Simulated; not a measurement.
Crystal: ZrB.

```xyz
2
Lattice="0.0000 2.3250 2.3250 2.3250 0.0000 2.3250 2.3250 2.3250 0.0000" Properties=species:S:1:pos:R:3 pbc="T T T"
Zr    0.0000    0.0000    0.0000
B     2.3250    2.3250    2.3250
```

Base run:

- Program: an electronic-structure code
- Functional: LDA
- Potentials or basis: all-electron LAPW, scalar-relativistic
- Cutoff: 245 eV (chosen from the basis error)
- Basis error allowed: 0.001 eV/atom
- k mesh: 10 × 10 × 10
- Occupations: fermi-dirac, width 0.05 eV
- Spin: no spin polarisation
- Hubbard terms: Zr d U = 4 eV

Its results: band gap on the k mesh none (metal or under the smearing width); pressure 32.1 GPa.

Task: The run is repeated on the same cell with these changes: hubbard terms from Zr d U = 4 eV to Zr d U = 8 eV. What comes out?

Result: Band gap on the k mesh none (metal or under the smearing width); pressure 42.0 GPa.

Caveats: the pressure on the cell as given is tens of GPa; U is the effective U less J, on atomic orbitals that reach past the spheres; U without spin polarisation on a metal has little footing; the U is typed as a test and isn't derived for this compound.

Time and hardware: of two timed runs behind this (LDA+U single point; inputs of 2 atoms), the shorter took 8.9 s of wall time and the longer 9.3 s, on one thread of Arm Neoverse V1. The hosts were shared, and the program was a development build.
